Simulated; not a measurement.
## CuPd: the effect of functional

The system is CuPd.

```
Pd Cu
1.0
     1.32692    0.76610    4.13283
    -1.32692    0.76610    4.13283
     0.00000   -1.53220    4.13283
Pd Cu
1 1
Direct
  0.50000 0.50000 0.50000
  0.00000 0.00000 0.00000
```

The cell comes from a database or a generator and needn't be the stable form of this composition.

The cell isn't the ideal one: volume scaled by 0.94.

Alike in all runs:

```yaml
Program: an electronic-structure code
Task: single point
Potentials_or_basis: built-in PAW
k_mesh: 11 × 11 × 11
Occupations: fermi-dirac, width 0.05 eV
Spin: no spin polarisation
```

Q: One run gave: pressure 1.5 GPa. Which functional did it use?
A. PBEsol
B. r2SCAN
C. LDA

A: C.

```csv
functional,cutoff,pressure (GPa)
LDA,420 eV (not typed: the program's choice for these potentials),1.5
PBEsol,420 eV (not typed: the program's choice for these potentials),8.0
r2SCAN,500 eV (not typed: the program's choice for these potentials),11.7
```

Caveats: the PAW data sets come from PBE, with cores solved anew for the run's functional, which leaves a small shift of forces and pressure.

Wall time of the runs with 2 atoms in the input: LDA single point, 5.6 s; PBEsol single point, 6.1 s; r2SCAN single point, 15 s. They ran on one thread of Intel Xeon at 2.3 GHz. This isn't a like-for-like benchmark. The hosts were shared, so the times are rough. The program was a development build.
